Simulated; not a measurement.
NbC (Niobocarbide):

```
Nb C
1.0
     0.00000    2.23455    2.23455
     2.23455    0.00000    2.23455
     2.23455    2.23455    0.00000
Nb C
1 1
Cartesian
  0.0000 0.0000 0.0000
  2.2346 2.2346 2.2346
```

Base run:

| Quantity | Value |
| --- | --- |
| Program | unnamed code |
| Functional | PBEsol |
| Potentials or basis | built-in PAW |
| Cutoff | 420 eV (not typed: the program's choice for these potentials) |
| k mesh | 10 × 10 × 10 |
| Occupations | fermi-dirac, width 0.05 eV |
| Spin | no spin polarisation |

Its results: band gap on the k mesh none (metal or under the smearing width); pressure -4.1 GPa.

Task: The run is repeated on the same cell with these changes: functional from PBEsol to RPBE. What comes out?

Result: Band gap on the k mesh none (metal or under the smearing width); pressure 7.0 GPa.

RPBE binds less tightly than PBEsol, so the same cell stands under more pressure.

Caveats: the PAW data sets come from PBE, with cores solved anew for the run's functional, which leaves a small shift of forces and pressure.

Wall time of the runs with 2 atoms in the input: RPBE band structure, 1 s; PBEsol band structure, 1 s. They ran on 2 threads of Arm Neoverse V2. Each time covers all that its run computed. The hosts were shared with other jobs. The program was a development build.
